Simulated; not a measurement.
What does this script print? It uses the DFT code, driven from Python.

`kconv_zr2cu.py`:
```python
import warnings

import dft
from pymatgen.core import Lattice, Structure
from pymatgen.io.ase import AseAtomsAdaptor


def main() -> None:
    warnings.simplefilter("ignore", dft.DeckWarning)

    pmg_structure = Structure(
        Lattice([(-1.6102, 1.6102, 5.5916), (1.6102, -1.6102, 5.5916), (1.6102, 1.6102, -5.5916)]),
        ["Zr", "Zr", "Cu"],
        [
            (0.34, 0.34, 0.0),
            (0.66, 0.66, 0.0),
            (0.0, 0.0, 0.0),
        ],
    )
    cell = dft.Crystal.from_ase(AseAtomsAdaptor.get_atoms(pmg_structure))

    calculation = (
        cell.calculation()
        .functional("LDA")
        .occupations(dft.OccupationsMethod.FERMI_DIRAC)
        .stress()
    )

    rows = []
    for value in [1.0, 0.6, 0.4, 0.3]:
        report = calculation.kpoints(spacing=value).run().report
        rows.append((value, report["free_energy_ev"] / len(report["lattice"]["sites"]), report["n_iterations"], sum(report["stress_gpa"][i][i] for i in range(3)) / 3, report["n_kpoints"]))

    print("spacing (1/A)   F/atom (eV)    iterations       P (GPa)      k-points")
    for row in rows:
        print(f"{str(row[0]):>12s}  {row[1]:12.5f}  {row[2]:12d}  {row[3]:12.3f}  {row[4]:12d}")

    for row in rows[:-1]:
        shift = 1000 * (row[1] - rows[-1][1])
        print(f"{row[0]}: {shift:+.2f} meV/atom" + ("  (within 5 meV)" if abs(shift) < 5 else ""))


if __name__ == "__main__":
    main()
```

```console
$ python kconv_zr2cu.py
spacing (1/A)   F/atom (eV)    iterations       P (GPa)      k-points
         1.0   -4903.64528             6        -6.429             6
         0.6   -4903.63999             7        -5.781            18
         0.4   -4903.64224             7        -6.024            40
         0.3   -4903.64394             7        -6.032           102
1.0: -1.33 meV/atom  (within 5 meV)
0.6: +3.96 meV/atom  (within 5 meV)
0.4: +1.71 meV/atom  (within 5 meV)
```

From a spacing of 1.0 (3×3×3) on it stays within 5 meV an atom of the value at a spacing of 0.3 (10×10×10); the first row (a spacing of 1.0 (3×3×3)) is off by 1.3 meV and the last but one by 1.71 meV. This holds for F at a smearing of 0.1 eV; a narrower one needs a denser mesh. It goes up and down, since the sum over k-points isn't variational. The pressure moves from -6.43 to -6.03 GPa.

Spin is left out of this run. Pressure is positive in compression. At these settings the cell as given stands under about -6 GPa, so it isn't at this functional's equilibrium volume. The structure is a deposited one; some such entries were measured under pressure or heat, so a shift against it needn't be the functional's error alone. Shifts are counted from the finest mesh, which is itself no proven limit. Run time: 24 s on 1 thread of Arm Neoverse N1, on a shared host, peak memory 0.53 GiB.
